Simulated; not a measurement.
CdI2 under changes of volume

One of the cells (35.663 Å³/atom); the others are scaled copies at fixed shape and fractional positions:

```
CELL_PARAMETERS angstrom
4.24400 0.00000 0.00000
-2.12200 3.67541 0.00000
0.00000 0.00000 6.85900
ATOMIC_POSITIONS crystal
I 0.66667 0.33333 0.75080
I 0.33333 0.66667 0.24920
Cd 0.00000 0.00000 0.00000
```

| Property | Result |
| --- | --- |
| Program | unnamed code |
| Functional | PBEsol |
| Potentials or basis | all-electron LAPW, scalar-relativistic |
| Cutoff | 213 eV (chosen from the basis error) |
| Basis error allowed | 0.001 eV/atom |
| k mesh | 7 × 7 × 4 |
| Occupations | fermi-dirac, width 0.05 eV |
| Spin | no spin polarisation |

```csv
volume (Å³/atom),energy over the lowest point (meV/atom),pressure (GPa),gap on the mesh (eV),largest force (eV/Å)
33.523,9.93,2.0,2.38,0.277
34.237,3.09,1.1,2.37,0.142
34.950,0.00,0.3,2.36,0.019
35.663,0.23,-0.4,2.34,0.095
36.377,3.41,-1.0,2.31,0.198
37.090,9.17,-1.6,2.25,0.293
37.803,?,?,?,?
```

Task: What does the run at 37.803 Å³/atom give?

Result: Energy over the lowest point 17.25 meV/atom; pressure -2.1 GPa; gap on the mesh 2.19 eV; largest force 0.380 eV/Å.

Worked out: A Birch-Murnaghan fit of order 3 (a polynomial in V^(-2/3)) to the other rows has its minimum at 35.25 Å³/atom with B0 = V·E''(V) = 35 GPa and B' = 5.0 at fixed shape and positions, which overstates the stiffness. It gives 17.23 meV/atom at 37.803 Å³/atom, against the run's 17.25, and -dE/dV = -2.0 GPa, against -2.1. A parabola through the other rows of the gap, of slope -3.27 eV per unit of ln V there, extrapolates to 2.20 eV, against the run's 2.19.

Energies are extrapolated to zero smearing.

Caveats: spin-orbit coupling is left out, which moves the levels of the heavy elements; an odd mesh through Γ misses points on the zone boundary, where band edges often lie; this functional lacks dispersion, which binds the layers, so the pressure and a relaxed spacing across them are unreliable.

Cost: 7 timed runs behind this (PBEsol single point; inputs of 3 atoms) took 10 to 11 s of wall time each (median 11 s), on 2 threads of Arm Neoverse V1. Launch command: `dft run input.yaml --threads 2 --pin off --max-ram 8192MiB --backend cpu --events-out ev --progress --plain --runs-dir out`. The hosts were shared, and the program was a development build.
